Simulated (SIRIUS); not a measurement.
Ga2AsP:

```
CELL_PARAMETERS angstrom
1.96511 1.13456 6.41726
-1.96511 1.13456 6.41726
0.00000 -2.26911 6.41726
ATOMIC_POSITIONS crystal
As 0.87507 0.87507 0.87507
Ga 0.49751 0.49751 0.49751
Ga 0.00244 0.00244 0.00244
P 0.37498 0.37498 0.37498
```

The cell comes from a database or a generator and needn't be the stable form of this composition.

Base run:

| Item | Value |
| --- | --- |
| Program | SIRIUS 7.12.0 |
| Functional | LDA |
| Potentials or basis | all-electron FP-LAPW |
| Cutoff | 191 eV |
| Basis | apw+lo standard |
| k mesh | 8 × 8 × 8 |
| Occupations | fermi-dirac, width 0.05 eV |
| Spin | no spin polarisation |

Its results: band gap on the k mesh 0.79 eV, direct; largest force 0.009 eV/Å.

**Question.** The run is repeated on the same cell with these changes: functional from LDA to PBEsol. What comes out?

**Answer.** Band gap on the k mesh 0.93 eV, direct; largest force 0.024 eV/Å.

Wall-clock times with 4 atoms in the input: LDA band structure, 6.9 min; PBEsol band structure, 7.8 min. They ran on one thread of Arm Neoverse V2. The times give a sense of scale, and aren't a controlled comparison. The hosts were shared with other jobs, which can slow a run.
